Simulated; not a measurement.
Does relaxation matter for the field gradients of SnC2S2N2?

Start: a structure deposited in the COD, atoms as given.

Space group P-1 (No. 2); a = 4.8792, b = 5.6694, c = 10.1845 Å, α = 100.37°, β = 97.32°, γ = 93.22°.

```
site  Wyckoff  site symmetry       x       y       z
  Sn       2i              1  0.6784  0.1826  0.2436
  C3       2i              1  0.3161  0.5980  0.1284
  C5       2i              1  0.3003  0.2494  0.4994
  S7       2i              1  0.2374  0.8615  0.0959
  S9       2i              1  0.1209  0.2832  0.6252
 N11       2i              1  0.3627  0.4093  0.1504
 N13       2i              1  0.4208  0.2229  0.4072
```

One atom of each set is listed.

Computed with an electronic-structure code: DFT, PBE, plane waves and PAW, scalar-relativistic, 420 eV cutoff, Γ-centred 6×5×3 k-points, Fermi–Dirac smearing 0.02 eV.

The largest force at the start is 2.3 eV/Å. Relaxing the ions at fixed cell moves them by 0.050 Å at most (atom 2, Sn) and 0.041 Å rms.

```
site  moved (Å)                                          first shell before                                           first shell after  V_zz before (10²¹ V/m²)  η before
  Sn      0.050  2 N at 2.20–2.28 Å, 1 S at 2.82 Å; also 2 S at 3.13–3.31 Å  2 N at 2.21–2.28 Å, 1 S at 2.85 Å; also 2 S at 3.09–3.32 Å                   -14.66      0.17
  C3      0.048                    1 N at 1.16 Å, 1 S at 1.64 Å, angle 178°                    1 N at 1.18 Å, 1 S at 1.63 Å, angle 177°                    -2.98      0.07
  C5      0.033                    1 N at 1.16 Å, 1 S at 1.63 Å, angle 178°                    1 N at 1.18 Å, 1 S at 1.62 Å, angle 178°                    -2.98      0.00
  S7      0.033                                               1 C at 1.64 Å                                               1 C at 1.63 Å                     20.6      0.39
  S9      0.045                                               1 C at 1.63 Å                                               1 C at 1.62 Å                     20.1      0.25
 N11      0.049                   1 C at 1.16 Å, 1 Sn at 2.28 Å, angle 147°                   1 C at 1.18 Å, 1 Sn at 2.28 Å, angle 144°                    -3.29      0.39
 N13      0.017                   1 C at 1.16 Å, 1 Sn at 2.20 Å, angle 176°                   1 C at 1.18 Å, 1 Sn at 2.21 Å, angle 174°                    -1.71      0.27
```

Q: What are V_zz and η after the relaxation?

A: 

```tsv
site	V_zz after	η after	change of V_zz
Sn	-13.59	0.16	+1.07
C3	-2.96	0.08	+0.02
C5	-2.89	0.01	+0.09
S7	19.63	0.38	-1.00
S9	19.39	0.28	-0.72
N11	-2.82	0.48	+0.47
N13	-1.35	0.36	+0.36
```

The largest change of V_zz is on Sn, from -14.66 to -13.59. In per cent, |V_zz| changes by -7 on Sn, -3 to -1 on C, -5 to -4 on S, -21 to -14 on N (all sites that start above 0.5).

Without spin–orbit coupling (the program notes it for Sn) the gradients can shift by some per cent, and by up to a factor of two, as the program warns.

Time and hardware: of two timed runs behind this (inputs of 14 atoms), the shorter took 54 s of wall time and the longer 3.7 min, on one thread of Arm Neoverse V2. Launch command: `dft run input.yaml --threads 1 --pin off --max-ram 3072MiB --backend cpu --events-out ev --progress --plain --runs-dir out`. The hosts were shared with other jobs. The program was a development build.
